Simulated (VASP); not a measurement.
# Al₂Pt: how does this run end? (X-ray absorption at a core edge)

Al₂Pt, Fm-3m (no. 225), 24 atoms in the cell. PBE, X-ray absorption, supercell core hole; PAW potentials Al_GW, Pt_GW (PBE set).

INCAR:
```
GGA = PE ; PREC = Normal
ENCUT = 250 ; EDIFF = 1E-5
LREAL = Auto ; LASPH = T
ALGO = Normal ; NELM = 120
LWAVE = F ; LCHARG = F
ISMEAR = 0 ; SIGMA = 0.1
CLNT = 1 ; CLN = 1
CLL = 0 ; CLZ = 1
CH_LSPEC = T ; CH_SIGMA = 0.3
CH_NEDOS = 2000 ; CH_AMPLIFICATION = 240.0
NBANDS = 174
```

KPOINTS:
```
Automatic mesh
0
Gamma
  3 3 3
  0 0 0
```

POSCAR:
```
Al2Pt
1.0
    0.0000000000      5.9100000000      5.9100000000
    5.9100000000      0.0000000000      5.9100000000
    5.9100000000      5.9100000000      0.0000000000
Al Al Pt
1 15 8
Direct
    0.3750000000      0.3750000000      0.3750000000
    0.3750000000      0.3750000000      0.8750000000
    0.3750000000      0.8750000000      0.3750000000
    0.3750000000      0.8750000000      0.8750000000
    0.8750000000      0.3750000000      0.3750000000
    0.8750000000      0.3750000000      0.8750000000
    0.8750000000      0.8750000000      0.3750000000
    0.8750000000      0.8750000000      0.8750000000
    0.1250000000      0.1250000000      0.1250000000
    0.1250000000      0.1250000000      0.6250000000
    0.1250000000      0.6250000000      0.1250000000
    0.1250000000      0.6250000000      0.6250000000
    0.6250000000      0.1250000000      0.1250000000
    0.6250000000      0.1250000000      0.6250000000
    0.6250000000      0.6250000000      0.1250000000
    0.6250000000      0.6250000000      0.6250000000
    0.0000000000      0.0000000000      0.0000000000
    0.0000000000      0.0000000000      0.5000000000
    0.0000000000      0.5000000000      0.0000000000
    0.0000000000      0.5000000000      0.5000000000
    0.5000000000      0.0000000000      0.0000000000
    0.5000000000      0.0000000000      0.5000000000
    0.5000000000      0.5000000000      0.0000000000
    0.5000000000      0.5000000000      0.5000000000
```

Commands:
```
cat potpaw_PBE.64/Al_GW/POTCAR potpaw_PBE.64/Al_GW/POTCAR potpaw_PBE.64/Pt_GW/POTCAR > POTCAR
mpirun -np 4 vasp_std > vasp.out
```

## Answer

The run ends normally, but its results are wrong: shape of the absorption spectrum off by up to 0.67 of the largest value.

Cause: CH_LSPEC without ICORELEVEL.

Changes that mend it:
```
+ ICORELEVEL = 2
```

The working inputs serve as the yardstick here. Their own meshes and cutoffs needn't be converged.

Time and hardware: 3 timed runs behind this (inputs of 24 atoms) took 47 s to 38 min of wall time each, on 4 MPI ranks of Intel Xeon Platinum 8375C (Ice Lake). For example: PBE relaxation, 38 min. The hosts were shared with other jobs, which can slow a run.
